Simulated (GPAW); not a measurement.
## SiS2 in GPAW: tuning split over ranks

Input of the first run (split over ranks default); the others differ in this setting and in those tied to it:

run.py

```python
from ase.dft.bandgap import bandgap
from ase.io import read, write
from ase.units import GPa
from ase.parallel import parprint
from gpaw import GPAW, PW

atoms = read('SiS2.xyz')

calc = GPAW(mode=PW(600),
            xc='PBE',
            kpts={'size': (7, 7, 7), 'gamma': True},
            occupations={'name': 'fermi-dirac', 'width': 0.05},
            nbands=30,
            convergence={'density': 1e-05, 'energy': 1e-05},
            maxiter=100,
            txt='gpaw.txt')
atoms.calc = calc
energy = atoms.get_potential_energy()
forces = atoms.get_forces()
stress = atoms.get_stress()
calc.write('gs.gpw')
write('result.traj', atoms)
parprint(f'Energy: {energy:.6f} eV')
parprint('Forces (eV/A):')
parprint(forces.round(4))
parprint('Stress (GPa):', (stress / GPa).round(3))
parprint('Fermi level:', round(calc.get_fermi_level(), 4), 'eV')
parprint(f'Gap: {bandgap(calc)[0]:.4f} eV, direct: {bandgap(calc, direct=True)[0]:.4f} eV')
```

Contents of SiS2.xyz:

```xyz
6
Lattice="-2.7796146958 2.7796146958 4.3369798791 2.7796146958 -2.7796146958 4.3369798791 2.7796146958 2.7796146958 -4.3369798791" Properties=species:S:1:pos:R:3 pbc="T T T"
S      1.3898073479      1.5732000436      3.2527349093
S      1.5732000436     -1.3898073479      5.4212248489
S      1.2064146522      4.1694220437      1.0842449698
S      1.3898073479      1.2064146522     -1.0842449698
Si     0.0000000000      0.0000000000      0.0000000000
Si     0.0000000000      2.7796146958      2.1684899396
```

Potentials or basis: GPAW PAW data sets (gpaw-data 1.2.1), pw.

Run with:

```bash
$ OMP_NUM_THREADS=1 mpirun -n 16 gpaw python run.py
```

The cell comes from a database or a generator and needn't be the stable form of this composition.

Hardware: 16 MPI ranks on Arm Neoverse N1.

```csv
split over ranks,energy less the last converged row (meV/atom),SCF cycles,wall time (s)
default,0.00,11,27
domain=1 band=1,0.00,11,30
kpt=1 band=1,0.00,11,38
kpt=1 domain=1,0.00,12,53
domain=1 band=2,0.00,12,30
domain=2 band=1,0.00,11,27
domain=4 band=1,0.00,11,27
sl_auto=True,0.00,11,27
augment_grids=True,0.00,11,27
augment_grids=True sl_auto=True,0.00,11,27
```

Fastest here: default (27 s), level within noise with domain=1 band=1, domain=1 band=2, domain=2 band=1, domain=4 band=1, sl_auto=True, augment_grids=True, augment_grids=True sl_auto=True; slowest of those that converged: kpt=1 domain=1 (53 s). These are single runs, one after another on one machine, so differences under about a fifth mean little.

Caveat: an odd mesh through Γ misses points on the zone boundary, where band edges often lie.
